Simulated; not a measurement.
# How Cu₂Se stores the work of compression

Method: DFT PBEsol, scalar-relativistic, plane waves, PAW. (420 eV cutoff, 12×12×12 k-mesh, Gaussian smearing of 0.10 eV, no spin polarisation)

Reference structure (relaxed):

```
Cu Se
1.0
     0.00000    2.84565    2.84565
     2.84565    0.00000    2.84565
     2.84565    2.84565    0.00000
Cu Se
2 1
Direct
  0.75000 0.75000 0.75000
  0.50000 0.50000 0.50000
  0.00000 0.00000 0.00000
```

Cell and atoms were relaxed at each target pressure within the start's symmetry (F-43m), at zero temperature; other phases can be more stable under pressure. H = E + PV with P the target; E is the free energy at the smearing used, whose derivative the pressure is, per atom and counted from zero pressure. The mesh named is that at zero pressure; some other pressures ran on another.

```tsv
P (GPa)	V (Å³/atom)	E − E0 (meV)	H − H0 (meV)
0	15.362	0.0	0.0
2	15.084	1.8	190.1
5	14.718	9.8	469.1
10	14.208	33.5	920.3
20	13.409	107.0	1780.8
40	12.310	307.7	3381.1
```

Task: Thermodynamics gives dH/dP = V along a relaxed path. Integrate V over P by the trapezoid rule and compare with the computed enthalpies.

Result: With 1 eV/Å³ = 160.22 GPa, each step adds the mean volume times ΔP / 160.22:
```csv
P (GPa),∫V dP (meV),H − H0 (meV),difference (meV)
2,190.0,190.1,0.0
5,469.0,469.1,-0.1
10,920.4,920.3,0.1
20,1782.3,1780.8,1.5
40,3387.5,3381.1,6.4
```

V(P) curves upward, so the trapezoid rule runs high; integrating a smooth curve through the same points puts that excess at about 6.8 meV at 40 GPa, against the 6.4 meV found.

Task: At 40 GPa, how much of the enthalpy change is stored energy and how much is the PV term?

Result: E rises by 308 meV/atom and PV is 40 × 12.310 / 160.22 = 3073 meV/atom, so PV makes 91 % of ΔH. So between rival structures at high pressure a small difference in volume can outweigh the difference in energy: 1 % of this volume is worth 30.7 meV/atom at this pressure.

Task: What bulk modulus do the lowest pressures give?

Result: From the pressures that the runs reached, -1.94 GPa (15.664 Å³) and 2.04 GPa (15.084 Å³), B = −ΔP/Δln V = 3.98 / 0.0377 = 106 GPa, a mean over that range.

Timing: 7 of the runs behind this (inputs of 3 atoms) took 32 to 81 s of wall time each (median 51 s), on one thread (processor not recorded). For example: PBEsol cell relaxation, 81 s. The program was a development build.
